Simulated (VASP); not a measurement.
Crystal: Mg3Fe.

```
Fe Mg
1.0
     2.93339    0.00000    0.00000
     0.00000    4.66957    0.00000
     0.00000    0.00000    5.14882
Fe Mg
1 3
Direct
  0.00000 0.00000 0.15881
  0.00000 0.50000 0.85784
  0.50000 0.50000 0.32017
  0.50000 0.00000 0.66317
```

The cell comes from a database or a generator and needn't be the stable form of this composition.

```yaml
Program: VASP 6.6.1
Task: relaxation of cell and atoms
Functional: PBE
Potentials_or_basis: VASP PAW PBE potentials, release 64 (Fe, Mg)
Cutoff: 600 eV
k_mesh: 7 × 5 × 4
Occupations: fermi-dirac, width 0.05 eV
Spin: collinear spin, ferromagnetic start
Starting_moments: "[3.0, 0.0, 0.0, 0.0] μB"
```

At the start: pressure 3.1 GPa; volume 17.63 Å³/atom.

Q: Where does the relaxation end?

A: Over 13 steps the energy falls by 10.8 meV/atom and the volume is 18.63 Å³/atom (+5.7 %); space group Pmm2 (No. 25, to 0.05 Å); moment 2.43 μB per cell.

The path:
| step | energy change (eV) | largest force (eV/Å) | pressure (GPa) | volume (Å³) |
| --- | --- | --- | --- | --- |
| 1 | 0.0000 | 0.2101 | 3.09 | 70.53 |
| 2 | -0.0410 | 0.1010 | 0.35 | 74.05 |
| 3 | -0.0418 | 0.0832 | 0.01 | 74.64 |
| 4 | -0.0418 | 0.0798 | -0.14 | 74.77 |
| 5 | -0.0423 | 0.0486 | -0.14 | 74.72 |
| 6 | -0.0427 | 0.0333 | -0.10 | 74.63 |
| 7 | -0.0428 | 0.0240 | 0.05 | 74.43 |
| 8 | -0.0428 | 0.0220 | 0.07 | 74.39 |
| 9 | -0.0429 | 0.0143 | 0.05 | 74.46 |
| 10 | -0.0430 | 0.0194 | 0.00 | 74.55 |
| 11 | -0.0430 | 0.0128 | -0.04 | 74.61 |
| 12 | -0.0430 | 0.0101 | -0.10 | 74.63 |
| 13 | -0.0430 | 0.0059 | -0.02 | 74.52 |

Final structure:
```yaml
crystal:
  lattice:
    - [2.98422, 0.00000, 0.00000]
    - [0.00000, 4.77497, 0.00000]
    - [0.00000, 0.00000, 5.22957]
  atoms:
    - { symbol: Fe, position: [0.00000, 0.00000, 0.16354] }
    - { symbol: Mg, position: [0.00000, 0.50000, 0.85191] }
    - { symbol: Mg, position: [0.50000, 0.50000, 0.32206] }
    - { symbol: Mg, position: [0.50000, 0.00000, 0.66249] }
```

The PBE cell relaxation behind this (4 atoms in its input) took 8 min of wall time on one MPI rank of Intel Xeon Platinum 8375C (Ice Lake). The command was `mpirun -np 1 vasp_std > vasp.out`. The host was shared with other jobs.
